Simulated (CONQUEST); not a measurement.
# LaSb (Fm-3m) in CONQUEST: equation of state, part 2 of 2

CONQUEST 1.3.

### Step 4. Equation of state, PBEsol, 33.49 Å³/atom (volume scaled by 0.98)

The input, Conquest_input:

```
IO.Title LaSb
IO.Coordinates coords.dat
IO.FractionalAtomicCoords T
IO.Iprint 2
IO.Iprint_init 1
General.NumberOfSpecies 2
General.PseudopotentialType hamann
AtomMove.TypeOfRun static
AtomMove.FullStress T
Grid.PointsAlongX 48
Grid.PointsAlongY 48
Grid.PointsAlongZ 64
DM.SolutionMethod diagon
Diag.MPMesh T
Diag.GammaCentred T
Diag.MPMeshX 6
Diag.MPMeshY 6
Diag.MPMeshZ 4
Diag.kT 0.00183747
minE.SCTolerance 1e-6
SC.MaxIters 100
IO.AtomChargeOutput T
%block ChemicalSpeciesLabel
1 138.910 La
2 121.750 Sb
%endblock
```

The input, coords.dat:

```
    8.6139812992     0.0000000000     0.0000000000
    0.0000000000     8.6139812992     0.0000000000
    0.0000000000     0.0000000000    12.1820091791
4
  0.0000000000   0.0000000000   0.0000000000 1 T T T
  0.5000000000   0.5000000000   0.5000000000 1 T T T
  0.0000000000   0.0000000000   0.5000000000 2 T T T
  0.5000000000   0.5000000000   0.0000000000 2 T T T
```

Potentials or basis: PseudoDojo NC PBEsol, DZP, grid of 48 × 48 × 64 points.

Run with:

```console
OMP_NUM_THREADS=1 Conquest
```

What it wrote:

```text
Simulation cell dimensions:     8.6140 a0 x     8.6140 a0 x    12.1820 a0

      Atomic coordinates (a0)
         Atom         X         Y         Z  Species
            1    0.0000    0.0000    0.0000        1
            2    4.3070    4.3070    6.0910        1
            3    0.0000    0.0000    6.0910        2
            4    4.3070    4.3070    0.0000        2

         Monkhorst-Pack mesh:   6 x   6 x   4 gamma-centred
        This calculation includes non-local pseudopotentials,
         with a maximum core radius of      7.86147460

    Job title: LaSb
    Job to be run: static calculation

[... 5 lines left out ...]
      Using Fermi-Dirac smearing

    Integration grid size:     48 x   48 x   64

    Integration grid spacing:  0.179 a0 x 0.179 a0 x 0.190 a0

    Number of species:  2
    --------------------------------------------------------
    |   #  mass (au)  Charge (e)  SF Rad (a0)  NSF  Label  |
    --------------------------------------------------------
    |   1    138.910      11.000        8.185   33  La     |
    |   2    121.750      15.000        7.804   18  Sb     |
    --------------------------------------------------------
          SCF tolerance:                 0.00000100
          SCF iterations:               100

    LibXC version:  6. 2. 2
    Using the GGA functional Perdew, Burke & Ernzerhof SOL
    Using the GGA functional Perdew, Burke & Ernzerhof SOL

           radial cut-off to be used is taken to be max PAO cut-off radius for this species:    7.861475

           greatest ang. mom. for making density from PAOs:  3

           radial cut-off to be used is taken to be max PAO cut-off radius for this species:    7.435009

           greatest ang. mom. for making density from PAOs:  2
    Minimum blocs/proc is     2304. Maximum blocs/proc is     2304
    set_atom_dens: In set_atomic_density, electrons :      52.000000000000
 matrix_size & matrix_size_padH =          102         102

    Screened ion int: energy:    -186.001661347157 Ha

    new_SC_potl: Starting.  Tolerance:  0.10000E-05

    PulayMixSC: Starting Pulay mixing, A_up =  0.500 A_dn =  0.500
    PulayMixSC: Spin non-polarised calculation.
          Harris-Foulkes Energy            :      -251.950309309614539 Ha
          GroundState Energy (E-(1/2)TS)   :      -251.950420057671806 Ha
          Free Energy (E-TS)               :      -251.950530805729073 Ha
          DFT Total Energy                 :      -251.937709038349965 Ha
          Total number of electrons        :        51.999999999997776
    PulayMixSC: Pulay iteration     1 residual:              0.11599E-02
          Harris-Foulkes Energy            :      -251.944647829528094 Ha
          GroundState Energy (E-(1/2)TS)   :      -251.944810339581863 Ha
          Free Energy (E-TS)               :      -251.944972849635661 Ha
          DFT Total Energy                 :      -251.943360034572521 Ha
          Total number of electrons        :        52.000062403952988
    PulayMixSC: Pulay iteration     2 residual:              0.45048E-03
          Harris-Foulkes Energy            :      -251.944237176508068 Ha
          GroundState Energy (E-(1/2)TS)   :      -251.944389036346166 Ha
          Free Energy (E-TS)               :      -251.944540896184293 Ha
          DFT Total Energy                 :      -251.943956238936266 Ha
          Total number of electrons        :        52.000101910336404
    PulayMixSC: Pulay iteration     3 residual:              0.18180E-03
          Harris-Foulkes Energy            :      -251.944142690684146 Ha
          GroundState Energy (E-(1/2)TS)   :      -251.944300397821650 Ha
          Free Energy (E-TS)               :      -251.944458104959182 Ha
          DFT Total Energy                 :      -251.944144381073272 Ha
          Total number of electrons        :        52.000122438364244
    PulayMixSC: Pulay iteration     4 residual:              0.46759E-04
          Harris-Foulkes Energy            :      -251.944147407317075 Ha
          GroundState Energy (E-(1/2)TS)   :      -251.944304590055765 Ha
          Free Energy (E-TS)               :      -251.944461772794426 Ha
          DFT Total Energy                 :      -251.944147317159207 Ha
          Total number of electrons        :        52.000129628373209
    PulayMixSC: Pulay iteration     5 residual:              0.25484E-05
          Harris-Foulkes Energy            :      -251.944147063888124 Ha
          GroundState Energy (E-(1/2)TS)   :      -251.944304257893435 Ha
          Free Energy (E-TS)               :      -251.944461451898775 Ha
          DFT Total Energy                 :      -251.944147046948899 Ha
          Total number of electrons        :        52.000131165314151
    PulayMixSC: Pulay iteration     6 residual:              0.91428E-06
    PulayMixSC: Reached SCF tolerance of  0.91428E-06 after      6 iterations
      | Number of electrons      =        52.000131
      |* band energy as 2Tr[K.H] =       -44.542138495017014 Ha
      |  screened ion-ion energy =      -186.001661347157324 Ha
      |  Ha correction           =         0.160133953294292 Ha
      |  XC correction           =       -21.560476028544407 Ha
      | GS Energy as E-(1/2)TS   =      -251.944304257893435 Ha
      | Free Energy as E-TS      =      -251.944461451898775 Ha
      |* Harris-Foulkes energy   =      -251.944147063888124 Ha
      |* DFT total energy        =      -251.944147046948899 Ha
      |  estimated accuracy      =        -0.000000016939225 Ha

    force: Forces on atoms (Ha/a0)
    force:  Atom   X              Y              Z
    force:     1  -0.0000000000  -0.0000000000  -0.0000000000
    force:     2   0.0000000000   0.0000000000   0.0000000000
    force:     3  -0.0000000000  -0.0000000000  -0.0000000000
    force:     4   0.0000000000   0.0000000000  -0.0000000000

    force: Maximum force :        0.00000000(Ha/a0) on atom         4 in z direction
    force: Force Residual:        0.00000000 Ha/a0
    force: Total stress:         -0.23221483     0.00000000     0.00000000 GPa
                             0.00000000    -0.23221483     0.00000000
                             0.00000000     0.00000000    -0.26047074
    force: Average pressure:      0.24163346 GPa

    force: Finished force
    get_E_and_F: Change in energy during last step of electronic optimisation:  0.34343E-06

    BIBLIOGRAPHY: Please consider citing the following references in the conquest.bib file

    CONQUEST:         Bowler2002pt, Miyazaki2004, Nakata2020
    Basis:            Bowler2019
    DM:               Bowler:2006xr
    Pseudopotentials: Hamann2013, Bowler2019
    XC references from LibXC:
```

Hardware: 1 thread of Intel Xeon 6975P-C (Granite Rapids), shared host.

Results:

```yaml
Free_energy: -6855.7581 eV
Pressure: 0.2 GPa
Band_gap_on_the_k_mesh: none (metal or under the smearing width)
Mulliken_charges: La +0.24; Sb -0.24 e
```

Caveat: Mulliken charges move with the basis; the basis of atomic orbitals isn't converged, which shifts pressures, moduli and gaps.

### Step 5. Equation of state, PBEsol, 34.17 Å³/atom

Conquest_input is that of step 4.

The input, coords.dat:

```
    8.6721856411     0.0000000000     0.0000000000
    0.0000000000     8.6721856411     0.0000000000
    0.0000000000     0.0000000000    12.2643225488
4
  0.0000000000   0.0000000000   0.0000000000 1 T T T
  0.5000000000   0.5000000000   0.5000000000 1 T T T
  0.0000000000   0.0000000000   0.5000000000 2 T T T
  0.5000000000   0.5000000000   0.0000000000 2 T T T
```

Run with:

```console
OMP_NUM_THREADS=1 Conquest
```

The run converged. Its results:

* Free energy: -6855.7526 eV
* Pressure: -0.9 GPa
* Band gap on the k mesh: none (metal or under the smearing width)
* Mulliken charges: La +0.26; Sb -0.26 e

Caveat: Mulliken charges move with the basis; the basis of atomic orbitals isn't converged, which shifts pressures, moduli and gaps; the run breaks the cell's symmetry a little.

### Step 6. Equation of state, PBEsol, 34.85 Å³/atom (volume scaled by 1.02)

Conquest_input is that of step 5.

The input, coords.dat:

```
    8.7296190078     0.0000000000     0.0000000000
    0.0000000000     8.7296190078     0.0000000000
    0.0000000000     0.0000000000    12.3455455949
4
  0.0000000000   0.0000000000   0.0000000000 1 T T T
  0.5000000000   0.5000000000   0.5000000000 1 T T T
  0.0000000000   0.0000000000   0.5000000000 2 T T T
  0.5000000000   0.5000000000   0.0000000000 2 T T T
```

Potentials or basis: PseudoDojo NC PBEsol, DZP, grid of 48 × 48 × 64 points.

Run with:

```console
OMP_NUM_THREADS=1 Conquest
```

It converged, with:

```yaml
Free_energy: -6855.7279 eV
Pressure: -2.0 GPa
Band_gap_on_the_k_mesh: none (metal or under the smearing width)
Mulliken_charges: La +0.27; Sb -0.27 e
```

Caveat: Mulliken charges move with the basis; the basis of atomic orbitals isn't converged, which shifts pressures, moduli and gaps.

### Step 7. Equation of state, PBEsol, 35.54 Å³/atom (volume scaled by 1.04)

Conquest_input is that of step 6.

The input, coords.dat:

```
    8.7863064340     0.0000000000     0.0000000000
    0.0000000000     8.7863064340     0.0000000000
    0.0000000000     0.0000000000    12.4257137218
4
  0.0000000000   0.0000000000   0.0000000000 1 T T T
  0.5000000000   0.5000000000   0.5000000000 1 T T T
  0.0000000000   0.0000000000   0.5000000000 2 T T T
  0.5000000000   0.5000000000   0.0000000000 2 T T T
```

Run with:

```console
OMP_NUM_THREADS=1 Conquest
```

Hardware: 1 thread of Intel Xeon 6975P-C (Granite Rapids), shared host.

It converged, with:

```
Free energy            : -6855.6839 eV
Pressure               : -3.0 GPa
Band gap on the k mesh : none (metal or under the smearing width)
Mulliken charges       : La +0.28; Sb -0.28 e
```

Caveat: Mulliken charges move with the basis; the basis of atomic orbitals isn't converged, which shifts pressures, moduli and gaps.

### Step 8. Equation of state, PBEsol, 36.22 Å³/atom (volume scaled by 1.06)

Conquest_input is that of step 7.

The input, coords.dat:

```
    8.8422716782     0.0000000000     0.0000000000
    0.0000000000     8.8422716782     0.0000000000
    0.0000000000     0.0000000000    12.5048605291
4
  0.0000000000   0.0000000000   0.0000000000 1 T T T
  0.5000000000   0.5000000000   0.5000000000 1 T T T
  0.0000000000   0.0000000000   0.5000000000 2 T T T
  0.5000000000   0.5000000000   0.0000000000 2 T T T
```

Run with:

```console
OMP_NUM_THREADS=1 Conquest
```

The run converged. Its results:

```
Free energy            : -6855.6259 eV
Pressure               : -3.7 GPa
Band gap on the k mesh : none (metal or under the smearing width)
Mulliken charges       : La +0.30; Sb -0.30 e
```

Caveat: Mulliken charges move with the basis; the basis of atomic orbitals isn't converged, which shifts pressures, moduli and gaps; the run breaks the cell's symmetry a little.

### Step 9. Equation of state, PBEsol

Potentials or basis: PseudoDojo NC PBEsol, DZP, grid of 48 × 48 × 64 points.

This step only gathers the single runs of the series.

What came out:

| Quantity | Value |
| --- | --- |
| Equilibrium volume | 33.62 Å³/atom |
| Bulk modulus | 60 GPa |
| Pressure derivative of the bulk modulus | 3.5 (rough: it moves with the points fitted) |

Energy against volume, from the lowest point:
```csv
volume (Å³/atom),energy (meV/atom)
32.120,13.15
32.803,3.52
33.487,0.00
34.170,1.36
34.853,7.54
35.537,18.54
36.220,33.04
```

Caveat: the DZP basis gives volumes some 2 % larger than converged bases do, and moduli off by several per cent; the basis of atomic orbitals isn't converged, which shifts pressures, moduli and gaps.
